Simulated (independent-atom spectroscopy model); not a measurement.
## ZrW₂: X-ray fluorescence

Material: ZrW₂, density 13.81 g/cm³ (from a cell in the Crystallography Open Database). Calculated with the Sherman equation for a thick sample under monochromatic light: primary fluorescence only, ideal detector. Only a fixed set of main lines is modelled (Kα, Kβ; from Sc Lℓ, Lη, Lα, Lβ1-4,6,15, Lγ1-3; from Gd Mα and Mβ, which are rough), and Siegbahn partners within 80 eV are merged at their weighted mean. Lines under 1 keV or 0.3 % are left out.

Input settings:

```yaml
task: "xrf"
elements: ["Zr", "W"]
counts: [1, 2]
density: 13.81   # g/cm^3
photon_energy: 17.479   # keV
incidence_angle: 45   # deg
take_off_angle: 45   # deg
```

Conditions: 17.479 keV photons, incidence 45°, take-off 45° from the surface.

```
energy (keV)  assignment  relative intensity  depth (μm)
       1.773     W Mα1,2                 3.0        0.42
       1.834        W Mβ                0.74        0.30
       7.387        W Lℓ                 3.7         1.8
       8.391     W Lα1,2               100.0         2.3
       8.724        W Lη                 1.9         2.5
       9.525       W Lβ4                10.3         2.8
       9.612       W Lβ6                 1.4         2.8
       9.672       W Lβ1                83.9         2.9
       9.819       W Lβ3                13.4         2.9
       9.960    W Lβ2,15                23.0         3.0
      11.285       W Lγ1                12.0         2.2
      11.646     W Lγ2,3                 4.0         1.9
```

The depth is the 1/e sampling depth of each line in this geometry.

No peak is listed for Zr: its lines are not excited, lie outside the range or fall under the cut.
